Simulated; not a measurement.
## Pb₁₃Br₆O₁₀ — coordination and ¹⁷O quadrupole coupling

Cell: a Materials Project structure (computed, not necessarily an observed phase), taken as it stands.

```cif
data_Pb13Br6O10
_symmetry_space_group_name_H-M 'C2/c'
_symmetry_Int_Tables_number 15
_cell_length_a 16.5445
_cell_length_b 7.2861
_cell_length_c 24.1842
_cell_angle_alpha 90.000
_cell_angle_beta 98.528
_cell_angle_gamma 90.000
loop_
_atom_site_label
_atom_site_type_symbol
_atom_site_symmetry_multiplicity
_atom_site_Wyckoff_symbol
_atom_site_fract_x
_atom_site_fract_y
_atom_site_fract_z
Pb1 Pb 8 f 0.7335 0.1043 0.9381
Pb2 Pb 8 f 0.0832 0.0708 0.1320
Pb3 Pb 8 f 0.6766 0.9334 0.6496
Pb4 Pb 4 e 0.5000 0.2774 0.2500
Pb6 Pb 8 f 0.3953 0.2848 0.7073
Pb7 Pb 8 f 0.5474 0.2603 0.0112
Pb9 Pb 8 f 0.8650 0.9234 0.0818
Br27 Br 8 f 0.4695 0.9714 0.1322
Br28 Br 8 f 0.1865 0.8263 0.2520
Br32 Br 8 f 0.3389 0.1606 0.9600
O39 O 8 f 0.8282 0.8446 0.5183
O41 O 8 f 0.8049 0.8520 0.6346
O42 O 8 f 0.0232 0.9947 0.3170
O45 O 8 f 0.9908 0.9909 0.5583
O47 O 8 f 0.6412 0.6894 0.5980
```

One atom of each set is listed; the run and its k-mesh use a cell of 58 atoms with edges of 9.04, 9.04, 24.18 Å.

Level of theory: DFT, PBE, plane waves and PAW, scalar-relativistic, 420 eV cutoff, Γ-centred 3×3×1 k-points, Fermi–Dirac smearing 0.02 eV.

Q(¹⁷O) = -25.58 mb.

Question: Rank these O sites by |C_Q|, smallest first.
A. O47: 4 Pb at 2.20–2.45 Å
B. O42: 3 Pb at 2.23–2.36 Å; also 1 Pb at 2.89 Å
C. O45: 4 Pb at 2.22–2.40 Å
D. O41: 4 Pb at 2.19–2.53 Å
E. O39: 4 Pb at 2.30–2.36 Å

Answer: E (0.651 MHz, η = 0.41), C (1.19 MHz, η = 0.59), A (1.65 MHz, η = 0.98), D (2.03 MHz, η = 0.96), B (3.07 MHz, η = 0.40).

At O42 V_zz stands upright on the plane through its three neighbours (within 8°). Like point charges on the first shell alone (each adding as 1/d³) would give another order (O39 < O45 < O41 < O47 < O42): the covalent part of each bond and the atoms beyond the first shell count as well.

The largest force is 0.3 eV/Å, so the atoms aren't at the calculated equilibrium and relaxing them would move these values. Without spin–orbit coupling the gradients at and beside Pb can be off by some per cent, at some sites by more.

Cost: the run behind this (58 atoms in its input) took 3.5 min on one thread of Intel Xeon 6975P-C (Granite Rapids), with a peak memory of 2.9 GiB. Launch command: `dft run input.yaml --threads 1 --pin off --max-ram 3072MiB --backend cpu --events-out ev --progress --plain --runs-dir out`. The host was shared, so the time is rough. The program was a development build.
